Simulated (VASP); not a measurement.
RuN under changes of volume

One of the cells (12.123 Å³/atom); the others are scaled copies at fixed shape and fractional positions:

```
CELL_PARAMETERS angstrom
0.00000 2.29725 2.29725
2.29725 0.00000 2.29725
2.29725 2.29725 0.00000
ATOMIC_POSITIONS crystal
Ru 0.00000 0.00000 0.00000
N 0.25000 0.25000 0.25000
```

The cell comes from a database or a generator and needn't be the stable form of this composition.

| Item | Value |
| --- | --- |
| Program | VASP 6.6.1 |
| Functional | PBE |
| Potentials or basis | VASP PAW PBE potentials, release 64 (Ru_pv, N) |
| Cutoff | 520 eV |
| k mesh | 10 × 10 × 10 |
| Occupations | fermi-dirac, width 0.05 eV |
| Spin | no spin polarisation |

```tsv
volume (Å³/atom)	energy over the lowest point (meV/atom)	pressure (GPa)
11.173	?	?
11.410	8.36	8.5
11.648	0.00	2.6
12.123	7.36	-7.4
12.361	21.37	-11.7
12.599	41.30	-15.4
```

**Question.** What does the run at 11.173 Å³/atom give?

**Answer.** Energy over the lowest point 26.03 meV/atom; pressure 15.1 GPa.

Worked out: A Birch-Murnaghan fit of order 3 (a polynomial in V^(-2/3)) to the other rows has its minimum at 11.77 Å³/atom with B0 = V·E''(V) = 262 GPa and B' = 4.7. It gives 25.99 meV/atom at 11.173 Å³/atom, against the run's 26.03, and -dE/dV = 15.3 GPa, against 15.1.

Energies are extrapolated to zero smearing.

Cost: 6 timed runs behind this (PBE equation of state; inputs of 2 atoms) took 8.2 to 9.1 s of wall time each (median 8.4 s), on one MPI rank of Intel Xeon Platinum 8559C (Emerald Rapids). Launch command: `mpirun -np 1 vasp_std > vasp.out`. The hosts were shared, so the times are rough.
